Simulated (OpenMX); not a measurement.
# ZrO2 in OpenMX: the effect of volume scale

ZrO2:

```xyz
6
Lattice="4.6646 0.0000 0.0000 0.0000 4.6646 0.0000 0.0000 0.0000 3.1229" Properties=species:S:1:pos:R:3 pbc="T T T"
Zr    2.3323    2.3323    1.5614
Zr    0.0000    0.0000    0.0000
O     1.4255    3.2391    0.0000
O     3.7578    3.7578    1.5614
O     0.9068    0.9068    1.5614
O     3.2391    1.4255    0.0000
```

Measurements of this composition are mostly on another form, of space group No. 14.

Alike in all runs:

```yaml
Program: OpenMX 3.8.5
Task: single point
Functional: PBE
Potentials_or_basis: OpenMX 2013 PBE set, Zr7.0-s3p2d2, O6.0-s2p2d1, grid cutoff 400 Ry
k_mesh: 5 × 5 × 7
Occupations: fermi-dirac, width 0.05 eV
Spin: no spin polarisation
```

| volume scale | gap on the mesh (eV) | pressure (GPa) | largest force (eV/Å) |
| --- | --- | --- | --- |
| 0.88 | 3.88 | 44.5 | 0.58 |
| 0.92 | 3.70 | 29.3 | 0.40 |
| 0.96 | 3.53 | 16.8 | 0.25 |
| 1 | 3.38 | 6.6 | 0.11 |
| 1.04 | ? | ? | ? |
| 1.08 | 3.08 | -8.6 | 0.10 |

Q: What does the run with volume scale 1.04 give?

A: gap on the mesh 3.23 eV; pressure -1.8 GPa; largest force 0.01 eV/Å.

Worked out: A parabola through the other rows of the gap on the mesh, of slope -3.67 eV per unit of volume scale there, gives 3.22 eV, against the run's 3.23. A parabola through the other rows of the pressure, of slope -186 GPa per unit of volume scale there, gives -2.2 GPa, against the run's -1.8. A parabola through the other rows of the largest force, of slope -0.511 eV/Å per unit of volume scale there, gives 0.09 eV/Å, against the run's 0.01.

Caveats: an odd mesh through Γ misses points on the zone boundary, where band edges often lie; the basis of atomic orbitals isn't converged, which shifts pressures, moduli and gaps.

Cost: 6 timed runs behind this (PBE single point; inputs of 6 atoms) needed 3 to 3.4 min of wall time each (median 3.1 min), on one thread of Arm Neoverse V1. Launch command: `openmx ZrO2.dat -nt 1 > ZrO2.std`. The hosts were shared with other jobs, which can slow a run.
